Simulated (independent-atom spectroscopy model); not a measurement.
**Microprobe k-ratios of KMg₃AlSi₃H₂O₁₂**

Material: KMg₃AlSi₃H₂O₁₂, density 2.678 g/cm³ (from a DFT-relaxed cell). Simulated microprobe data: single-scattering Monte Carlo (8000 tracks, Dirac elastic cross sections, Joy-Luo stopping), k-ratios against notional pure-element standards, absorption on the way out, no fluorescence or Coster-Kronig feeding. H to Be give no line. Absorption of lines under 1 keV comes from tables that are poor there, so their k-ratios are uncertain by tens of per cent; lines near an edge of the matrix are ill-defined too.

Input settings:

```yaml
task: "epma"
elements: ["K", "Mg", "Al", "Si", "H", "O"]
counts: [1, 3, 1, 3, 2, 12]
density: 2.678   # g/cm^3
beam_energy: 25.0   # keV
take_off_angle: 40   # deg
```

Beam 25 keV at normal incidence, take-off angle 40°.

```
 line  mass share (%)  k-ratio  k / mass fraction  escaping fraction  mean depth (nm)
 K Kα             9.4   0.0749               0.80               0.78             1700
Mg Kα            17.5   0.0877               0.50               0.36             1800
Al Kα             6.5   0.0288               0.45               0.36             1800
Si Kα            20.2    0.108               0.53               0.44             1800
 O Kα            46.0    0.130               0.28               0.11             1900
```

Run: 0.88 s of CPU time on 1 thread of Intel(R) Xeon(R) Processor @ 2.60GHz (shared host), peak memory 0.87 GiB. The time includes the standards where they had not yet been cached.
